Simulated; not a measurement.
# WO3 (P4/nmm): relaxation of cell and atoms with revPBE+D3(BJ)

Aim: the relaxation of cell and atoms of WO3 with revPBE+D3(BJ).

All numbers are computed with an electronic-structure code; they aren't measurements. Logs are shortened: lines on timing, memory, paths and dates and some standing lists are left out, and cuts for length are marked.

**1. Starting point**

The structure is tetragonal, space group P4/nmm (No. 129). The conventional cell has a = 5.303 Å, b = 5.303 Å, c = 3.935 Å, α = 90.00°, β = 90.00°, γ = 90.00°. Around W (site symmetry 4mm) lie 5 O at 1.73 to 1.89 Å. O (site symmetry 4mm) has 1 W at 1.73 Å as nearest neighbours. O (site symmetry 2/m) is surrounded by 2 W at 1.89 Å.

**2. Relaxation of cell and atoms, revPBE+D3(BJ)**

input.yaml reads:

```yaml
crystal:
  lattice:
    - [5.3031, 0.0, 0.0]
    - [0.0, 5.3031, 0.0]
    - [0.0, 0.0, 3.9348]
  atoms:
    - { symbol: W, position: [0.0, 0.5, 0.0664] }
    - { symbol: W, position: [0.5, 0.0, 0.9336] }
    - { symbol: O, position: [0.0, 0.5, 0.506] }
    - { symbol: O, position: [0.5, 0.0, 0.494] }
    - { symbol: O, position: [0.25, 0.25, 0.0] }
    - { symbol: O, position: [0.75, 0.25, 0.0] }
    - { symbol: O, position: [0.75, 0.75, 0.0] }
    - { symbol: O, position: [0.25, 0.75, 0.0] }
hamiltonian:
  xc: revpbe
  pseudopotentials: { kind: paw }
  dispersion: d3bj
kpoints:
  mp_grid: { grid: [5, 5, 7] }
scf:
  occupations: { method: fermi_dirac, width: 0.05 }
output:
  forces: true
  stress: true
  eigenvalues: true
relax:
  f_tol: 0.01
  max_steps: 40
  cell: { stress_tol: 0.05 }
```

Potentials or basis: built-in PAW.

Started as:

```
$ dft run input.yaml --threads 4 --pin off --max-ram 11264MiB --backend cpu --events-out ev --progress --plain --runs-dir out
```

The program printed:

```text
Warning: RAYON_NUM_THREADS=4 ignored (pool sized by the plan → 4); use --threads N
Engine: dft, aarch64-unknown-linux-gnu
Pseudopotentials: kind: paw
Pseudopotential: W, paw, valence charge 14, recommended cutoff 420 eV (normal), W.paw
Pseudopotential: O, paw, valence charge 6, recommended cutoff 420 eV (normal), O.paw
Functional definition: revPBE
  parameter kappa = 1.245
  parameter beta = 0.06672455060314922
  exchange = pbe_x(kappa = kappa, mu = beta*pi^2/3)
  correlation = pbe_c(beta = beta)
Crystal: 8 atoms, lattice volume = 110.658 Å³
Basis set: ecut = 420 eV, 2141 PW (Γ), exchange–correlation on 72×72×54 points (8 copies of the dense FFT grid, shifted against one another)
Bands: 40, of which v1, the nominal top of the filled ones, is band 32 counted from 1 (31 counted from 0)
Symmetry: 16 space group operations
Space group: P4/nmm (ITA 129), of the structure as read, at distance tolerance 4.8e-5 Å
k-points: 24 of 175
Non-local potential: W, projectors of the file, l = 0: 3, l = 1: 2, l = 2: 2, l = 3: 1
Non-local potential: O, projectors of the file, l = 0: 2, l = 1: 2, l = 2: 1
PAW form: soft (Blöchl's): semilocal exchange-correlation on the pseudo side does not see the compensation charge
PAW frozen core: W, regenerated for the run's functional, and the local potential with it (the file was generated under x = pbe(κ = 0.804, μ = 0.2195149727645171), c = pbe(β = 0.06672455060314922))
PAW frozen core: O, regenerated for the run's functional, and the local potential with it (the file was generated under x = pbe(κ = 0.804, μ = 0.2195149727645171), c = pbe(β = 0.06672455060314922))
PAW one-centre angular grid: W, 590 points (default); XC on 64 Gauss nodes
PAW one-centre angular grid: O, 110 points (default); XC on 64 Gauss nodes
Initial density: superposition of atomic densities (neutral atoms: chi_scale 0, normalization atom), corrected by the library's trained network
Initial wavefunctions: pseudopotential atomic-orbital guess
Functional: x = revpbe(κ = 1.245, μ = 0.2195149727645171), c = pbe(β = 0.06672455060314922)
SCF iter   1: F=—  HF=-24204.829737 eV  |F-HF|=—  |Δ(HF+E_count)|=         —  Δρ=3.95e-3  dr2=1.22e-2  ethr=1.77e-3  ⟨swp⟩=6.2  Hψ=3887  notcnv=0  defer=3
preconditioner: auto → Resta (q_TF=auto, 2.490 Å⁻¹)  ε∞=5.4  [insulator: Δε(μ)=0.697 eV  Ē_g=11.603 eV  σ=0.050 eV  W_gap=1.00  n_scr=30 (ndim 8)  ℏωp=24.5 eV  f_vac=0.199  D(μ)=0.00/eV (n_scr^D=0)  ε∞_Penn≈5.4]
SCF iter   2: F=—  HF=-24204.830061 eV  |F-HF|=—  |Δ(HF+E_count)|=   3.24e-4  Δρ=2.27e-3  dr2=3.68e-3  ethr=1.91e-5  ⟨swp⟩=2.0  Hψ=1563  notcnv=0  defer=20
SCF iter   3: F=—  HF=-24204.830566 eV  |F-HF|=—  |Δ(HF+E_count)|=   5.04e-4  Δρ=1.09e-3  dr2=1.43e-3  ethr=5.75e-6  ⟨swp⟩=2.2  Hψ=1163  notcnv=0  defer=20
SCF iter   4: F=—  HF=-24204.830703 eV  |F-HF|=—  |Δ(HF+E_count)|=   1.38e-4  Δρ=2.20e-4  dr2=8.83e-5  ethr=2.23e-6  ⟨swp⟩=2.2  Hψ=1484  notcnv=0  defer=20
SCF iter   5: F=—  HF=-24204.829755 eV  |F-HF|=—  |Δ(HF+E_count)|=   9.48e-4  Δρ=1.01e-4  dr2=1.08e-5  ethr=1.38e-7  ⟨swp⟩=2.0  Hψ=1492  notcnv=0  defer=20
SCF iter   6: F=—  HF=-24204.829759 eV  |F-HF|=—  |Δ(HF+E_count)|=   3.47e-6  Δρ=7.12e-5  dr2=5.16e-6  ethr=1.68e-8  ⟨swp⟩=2.0  Hψ=1492  notcnv=0  defer=20
SCF iter   7: F=—  HF=-24204.829758 eV  |F-HF|=—  |Δ(HF+E_count)|=   8.05e-7  Δρ=2.67e-5  dr2=5.86e-7  ethr=8.06e-9  ⟨swp⟩=2.0  Hψ=1468  notcnv=0  defer=20
SCF iter   8: F=-24204.829758 eV  HF=-24204.829758 eV  |F-HF|=8.77e-9  |Δ(HF+E_count)|=   1.22e-7  Δρ=4.92e-6  dr2=2.28e-8  ethr=1.56e-10  ⟨swp⟩=8.5  Hψ=3918  notcnv=0
[... 131 lines left out ...]
SCF iter   1: F=—  HF=-24205.272122 eV  |F-HF|=—  |Δ(HF+E_count)|=         —  Δρ=3.84e-5  dr2=1.95e-7  ethr=4.48e-8  ⟨swp⟩=4.1  Hψ=6881  notcnv=0
SCF iter   2: F=—  HF=-24205.271385 eV  |F-HF|=—  |Δ(HF+E_count)|=   7.37e-4  Δρ=2.10e-5  dr2=1.48e-7  ethr=3.04e-10  ⟨swp⟩=3.0  Hψ=2357  notcnv=0
SCF iter   3: F=—  HF=-24205.271394 eV  |F-HF|=—  |Δ(HF+E_count)|=   9.10e-6  Δρ=1.46e-5  dr2=1.63e-8  ethr=2.32e-10  ⟨swp⟩=2.1  Hψ=1222  notcnv=0
SCF iter   4: F=—  HF=-24205.271411 eV  |F-HF|=—  |Δ(HF+E_count)|=   1.71e-5  Δρ=2.95e-6  dr2=1.34e-9  ethr=2.55e-11  ⟨swp⟩=2.2  Hψ=1496  notcnv=0
SCF iter   5: F=—  HF=-24205.271412 eV  |F-HF|=—  |Δ(HF+E_count)|=   7.12e-7  Δρ=8.46e-7  dr2=4.68e-10  ethr=2.09e-12  ⟨swp⟩=2.0  Hψ=1428  notcnv=0
SCF iter   6: F=-24205.271412 eV  HF=-24205.271412 eV  |F-HF|=7.28e-11  |Δ(HF+E_count)|=   5.14e-9  Δρ=2.83e-7  dr2=6.54e-11  ethr=1.00e-12  ⟨swp⟩=4.2  Hψ=4087  notcnv=0
WARN: dispersion: an atom stands within reach of a switch of its C6 between two reference coordination numbers of its element: through that C6 alone, e_disp changes by 0.025 eV or more while the distances to its neighbours run over a stretch of 0.05 Å that contains this geometry (sites counted from 0 in the run's list of atoms or, in a supercell that it derives, in that cell's: here a list of 8) — site 0 (W): coordination number 6.340 (about 6.18 to 6.50 with every neighbour 0.05 Å farther or nearer), switch near 6.422 between the references 1.929 (weight 1.00) and 10.915 (weight 0.00), e_disp changing by some 0.19 eV; site 1 (W): coordination number 6.340 (about 6.18 to 6.50 with every neighbour 0.05 Å farther or nearer), switch near 6.422 between the references 1.929 (weight 1.00) and 10.915 (weight 0.00), e_disp changing by some 0.19 eV; some 0.38 eV in sum. This is how the published method behaves, and the energy and the forces stay consistent. Where you compare this geometry's total energy with another's, compare their components.e_disp too, and, where the geometries are yours to choose, keep both on one side of the switch, which a site's coordination number tells: a relaxation that ends in reach of it can search the other side under relax.adjacent_minimum: search, except where no move that the cell, the constraints and the symmetry allow carries the atom there
SCF 12 converged in 6 iterations: F = -24205.271412 eV  dr2 = 6.54e-11
relax step  12: F+E_penalty+E_count = -24205.27141175 eV  Δ(F+E_penalty+E_count) = -2.673e-4 eV  max|allowed force component| = 1.001e-3 eV/Å  Δτ_max = 0.0000 Å  P = +0.005 GPa  Ω = 113.991 Å³  stress off target by 1.05e-2 GPa  SCF on the basis re-selected at this cell (its energy is not comparable with the rows above)  (6 SCF iters)
basis re-selected at this cell: Δ(F+E_penalty+E_count) = -2.673e-4 eV, ΔP = +0.002 GPa vs the last step (what re-selecting the basis moved, of the pressure what is left beyond the Pulay correction that the steps carried, after the strain that the cell walked since its last selection, with what the two solves' SCF thresholds leave and, on support functions, any second-order correction that the steps lacked; it is no measure of the basis error at this ecutwfc). This SCF's stress stands 1.05e-2 GPa from its target on what of the cell is left free (relax.cell.stress_tol is 5.00e-2 GPa) and its largest allowed force component is 1.00e-3 eV/Å (relax.f_tol is 1.00e-2 eV/Å): within both
SCF converged after 6 iterations
Free energy (F): -24205.271412 eV
Harris-Foulkes:  -24205.271412 eV  (|F-HF|=7.28e-11)
Internal energy: -24205.271315 eV  (E = F + TS)
E sigma→0 (E₀):  -24205.271363 eV
Entropy (-TS):   -0.000097 eV (-0.012 meV/atom)
Fermi energy:    6.247312 eV
--- Per-component energies (eV) ---
  E_band       = -715.891661
  E_kinetic    = 1941.079618
  E_local      = -5521.542975  (includes V_loc(G=0)·N_el)
  E_nonlocal   = 278.353998
  E_hartree    = 2038.930669
  E_xc         = -972.822364
  E_vxc        = -1034.323776  (∫ρ·V_xc dr)
  E_paw        = -18094.795147  (= ΣΔE_a)
  E_vpaw       = -457.334428  (= ΣTr[D̂ρ^β])
  E_aug_tail   = 0.014543  (compensation charges beyond the density's cutoff)
  E_ewald      = -3871.760436
  E_disp       = -2.611371  (pairwise vdW)
  E_core_change = -0.117848  (= ΣΔE_core)
  E_smearing   = -0.000097  (= −TS)
  E_closure    = 0.000000  (closes the sum)
  Σ components = -24205.271412   (vs F -24205.271412, Δ=0.00e0)
--- Forces (eV/Å), atoms counted from 1 ---
  atom   1  W      0.00000000     0.00000000     0.00084533
  atom   2  W     -0.00000000     0.00000000    -0.00084533
  atom   3  O      0.00000000     0.00000000    -0.00100086
  atom   4  O     -0.00000000     0.00000000     0.00100086
  atom   5  O     -0.00000000     0.00000000     0.00000000
  atom   6  O      0.00000000    -0.00000000    -0.00000000
  atom   7  O      0.00000000     0.00000000    -0.00000000
  atom   8  O      0.00000000     0.00000000     0.00000000
  max |Σ_I F_I| component: 8.69e-29 eV/Å
--- Stress (GPa, compression-positive) ---
        0.002130      -0.000000      -0.000000
       -0.000000       0.002130       0.000000
       -0.000000       0.000000       0.010502
  P = ⅓ Tr σ = 0.0049 GPa (0.049 kbar)
--- Band table (eV; the first three rows and the last of 24) ---
  k-point 0: bands = ["-68.8659", "-68.8654", "-33.2143", "-33.2109", "-33.1444", "-33.1444", "-33.0759", "-33.0759", "-12.5635", "-11.7880", "-11.7596", "-11.5954", "-10.6716", "-10.6716", "-1.1479", "-0.8597", "0.4213", "1.8142", "1.8142", "2.6741", "3.0569", "3.0569", "3.1395", "3.1395", "3.2815", "4.2723", "4.3081", "4.3081", "4.7152", "4.8005", "4.8005", "5.9167", "6.5666", "7.6796", "7.6796", "10.5399", "10.9331", "10.9331", "11.2340", "11.2588"]
  k-point 1: bands = ["-68.8659", "-68.8654", "-33.2210", "-33.2175", "-33.1441", "-33.1441", "-33.0757", "-33.0757", "-12.5096", "-11.7857", "-11.6115", "-11.4997", "-10.6692", "-10.6692", "-1.1481", "-0.8591", "0.4338", "1.4513", "1.4513", "1.9633", "2.5260", "2.9928", "2.9928", "3.2102", "3.2102", "4.0866", "4.5101", "4.5101", "4.6801", "4.8010", "4.8010", "5.9173", "6.5679", "8.0844", "8.0844", "10.9954", "10.9954", "11.2321", "11.2588", "11.3935"]
  k-point 2: bands = ["-68.8658", "-68.8654", "-33.2362", "-33.2323", "-33.1433", "-33.1433", "-33.0750", "-33.0750", "-12.4138", "-11.7805", "-11.2607", "-11.2266", "-10.6637", "-10.6637", "-1.1482", "-0.8574", "0.4622", "0.6266", "0.9124", "0.9124", "1.0103", "2.7760", "2.7760", "3.1635", "3.1635", "3.8812", "4.6029", "4.7712", "4.7712", "5.0887", "5.0887", "5.9197", "6.5707", "8.9184", "8.9184", "11.1863", "11.1863", "11.2277", "11.2584", "12.6229"]
  k-point 23: bands = ["-68.8656", "-68.8655", "-33.2464", "-33.2461", "-33.1462", "-33.1397", "-33.0777", "-33.0712", "-12.0558", "-11.9344", "-10.9550", "-10.9469", "-10.8420", "-10.6936", "-1.0216", "-0.6904", "-0.2031", "-0.1742", "0.5526", "0.6647", "2.0452", "2.3073", "2.5102", "2.6109", "3.0054", "3.5299", "4.0011", "4.1695", "4.3464", "4.4577", "5.4026", "5.4541", "9.5775", "9.6462", "9.7046", "9.9934", "11.1560", "11.4026", "12.4601", "13.0935"]
--- Relaxed structure (10 steps of the walk, 9 accepted, 2 SCFs on fresh bases) ---
  F+E_penalty+E_count = -24205.27141175 eV   max|allowed force component| = 1.001e-3 eV/Å   (the final SCF, on the basis selected at the relaxed cell)
  cell:  # Å, volume = 113.9909 Å³
    - [5.326000247218023, -8.52609693135695e-34, 0.0]
    - [-8.52609693135695e-34, 5.326000247218023, 0.0]
    - [0.0, 0.0, 4.018535373972711]
  atoms:
    - { symbol: W, position: [1.0333870120370175e-35, 0.5, 0.07212117236293465] }
    - { symbol: W, position: [0.5, -2.571276134626625e-36, 0.9278788276370654] }
    - { symbol: O, position: [6.821418255775883e-35, 0.5, 0.5069428586502157] }
    - { symbol: O, position: [0.5, 1.665122958906494e-35, 0.49305714134978446] }
    - { symbol: O, position: [0.25, 0.25, 2.7554187569520807e-20] }
    - { symbol: O, position: [0.7499999999999999, 0.25, 2.7554187569520807e-20] }
    - { symbol: O, position: [0.7499999999999999, 0.7499999999999999, 2.7554187569520807e-20] }
    - { symbol: O, position: [0.25, 0.7499999999999999, 2.7554187569520807e-20] }
```

Run time: 19 s. Hardware: 4 threads of Arm Neoverse V2, shared host; peak memory 0.45 GiB.

What came out:

```
Free energy                            : -24205.2714 eV
Relaxed volume                         : 14.25 Å³/atom
Relaxed cell                           : a = 5.326 Å, b = 5.326 Å, c = 4.019 Å, α = 90.00°, β = 90.00°, γ = 90.00°
Space group after relaxing (to 0.05 Å) : P4/nmm (No. 129)
Energy gained by relaxing              : 55.2 meV/atom
Ionic steps                            : 11
Pressure after relaxing                : 0.0 GPa
Band gap on the k mesh                 : 0.64 eV, indirect (least direct gap 0.65 eV)
```

The path:
```csv
step,energy change (eV),largest force (eV/Å),volume (Å³)
1,0.0000,0.8555,110.66
2,-0.4080,0.1308,115.24
3,-0.4240,0.1764,113.97
4,-0.4257,0.0316,114.06
5,-0.4266,0.0306,113.91
6,-0.4266,0.0311,113.92
7,-0.4267,0.0005,113.90
8,-0.4416,0.0010,113.90
9,-0.4414,0.0029,113.97
10,-0.4414,0.0009,113.99
11,-0.4417,0.0010,113.99
```

Final structure:
```cif
data_structure
_symmetry_space_group_name_H-M 'P 1'
_symmetry_Int_Tables_number 1
_cell_length_a 5.3260
_cell_length_b 5.3260
_cell_length_c 4.0185
_cell_angle_alpha 90.000
_cell_angle_beta 90.000
_cell_angle_gamma 90.000
_cell_volume 113.99
loop_
_atom_site_label
_atom_site_type_symbol
_atom_site_fract_x
_atom_site_fract_y
_atom_site_fract_z
_atom_site_occupancy
W1 W 0.00000 0.50000 0.07212 1
W2 W 0.50000 0.00000 0.92788 1
O1 O 0.00000 0.50000 0.50694 1
O2 O 0.50000 0.00000 0.49306 1
O3 O 0.25000 0.25000 0.00000 1
O4 O 0.75000 0.25000 0.00000 1
O5 O 0.75000 0.75000 0.00000 1
O6 O 0.25000 0.75000 0.00000 1
```

Caveat: odd divisions of the mesh miss points on the zone boundary, where band edges often lie, so the gap on the mesh can be too wide; the plane-wave basis is chosen anew once the cell has moved, so the energies of steps on either side of that aren't comparable; the pressure holds a Pulay correction of +0.6 GPa for the finite cutoff; spin-orbit coupling is left out, which moves the levels of the heavy elements; the PAW data sets come from PBE, with cores solved anew for the run's functional, which leaves a small shift of forces and pressure. Zero-point motion and thermal expansion aren't in these numbers.
